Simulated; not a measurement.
Input and command of a calculation (plane waves; scalar-relativistic PAW potentials unless the input names others):

```yaml
crystal:
  lattice:
    - [4.7740455, 0.0, 0.0]
    - [0.0, 4.7740455, 0.0]
    - [0.0, 0.0, 4.7740455]
  atoms:
    - { symbol: Na, position: [0.5, 0.0, 0.0] }
    - { symbol: Na, position: [0.0, 0.5, 0.0] }
    - { symbol: Na, position: [0.0, 0.0, 0.5] }
    - { symbol: "N", position: [0.0, 0.0, 0.0] }
basis:
  ecutwfc: 420
kpoints:
  mp_grid: { grid: [10, 10, 10], kspacing: 0.3 }
hamiltonian:
  xc: pbe
scf:
  occupations: { method: gaussian, width: 0.1 }
  max_iter: 50
output:
  forces: true
  eigenvalues: true
  stress: true
```

```bash
dft run input.yaml --threads 1 --pin off --max-ram 1331MiB --backend cpu --events-out ev --progress --plain --runs-dir out
```

Q: What will the program do with this input?

A: The program refuses it, because of a mesh typed together with a spacing (kpoints.mp_grid.kspacing: not typed → 0.3). Without that key it is accepted.

Abridged log:
```
Error: invalid value for `kpoints.mp_grid.kspacing`: mutually exclusive with `grid` — set one or the other
```